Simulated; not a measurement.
Wanted: the native input for a run.

- Task: single point
- Functional: PBE
- Potentials or basis: built-in PAW
- Cutoff: 420 eV (not typed: the program's choice for these potentials)
- k mesh: 10 × 10 × 10
- Occupations: gaussian, width 0.03 eV
- Spin: no spin polarisation

Crystal: LuN.

```
Lu N
1.0
     0.00000    2.38300    2.38300
     2.38300    0.00000    2.38300
     2.38300    2.38300    0.00000
Lu N
1 1
Direct
  0.00000 0.00000 0.00000
  0.50000 0.50000 0.50000
```

These files were run (other wordings do the same):

input.yaml

```yaml
crystal:
  lattice:
    - [0.0, 2.383, 2.383]
    - [2.383, 0.0, 2.383]
    - [2.383, 2.383, 0.0]
  atoms:
    - { symbol: Lu, position: [0.0, 0.0, 0.0] }
    - { symbol: "N", position: [0.5, 0.5, 0.5] }
hamiltonian:
  xc: pbe
  pseudopotentials: { kind: paw }
kpoints:
  mp_grid: { grid: [10, 10, 10] }
scf:
  occupations: { method: gaussian, width: 0.03 }
output:
  forces: true
  stress: true
  eigenvalues: true
```

Potentials or basis: built-in PAW.

Run with:

```sh
$ dft run input.yaml --threads 2 --pin off --max-ram 5632MiB --backend cpu --events-out ev --progress --plain --runs-dir out
```

It gave:

- Pressure: -0.5 GPa
- Band gap on the k mesh: none (metal or under the smearing width)

Caveat: the pressure holds a Pulay correction of +0.4 GPa for the finite cutoff.

It took 1 s on 2 threads of Arm Neoverse V1, on a shared host, peak memory 0.3 GiB.
